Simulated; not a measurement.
Runs of the program on FeO (Wuestite). The structure is trigonal, space group R-3m (No. 166). Conventional cell: a = 3.038 Å, b = 3.038 Å, c = 7.559 Å, α = 90.00°, β = 90.00°, γ = 120.00°. Around Fe (site symmetry -3m) lie 6 O at 2.16 Å. O (site symmetry -3m) is surrounded by 6 Fe at 2.16 Å.

```tsv
level	cell	pressure (GPa)	moment (μB)
PBEsol	strain_z = 0	-9.5	4.00
r2SCAN	as given	(a)	4.00
LDA	as given	-16.4	4.00
PBE	as given	-1.3	4.00
PBEsol	as given	-9.5	4.00
```

Alike in all rows: task band structure; potentials or basis all-electron LAPW, scalar-relativistic; spin collinear, ferromagnetic start; k mesh 11 × 11 × 11; cutoff (eV) 348; smearing fermi-dirac 0.05 eV; basis error allowed 0.001 eV/atom.

Estimate the missing entries.

(a) -5.3.

Caveats: a cell with one magnetic atom can't hold antiferromagnetic order, which such compounds often take.

Time and hardware: 5 timed runs behind this (inputs of 2 atoms) needed 16 s to 3.9 min of wall time each (median 18 s), on 2 threads of AMD EPYC 7R13 (Zen 3) or Intel Xeon 6975P-C (Granite Rapids). The hosts were shared with other jobs. The program was a development build.
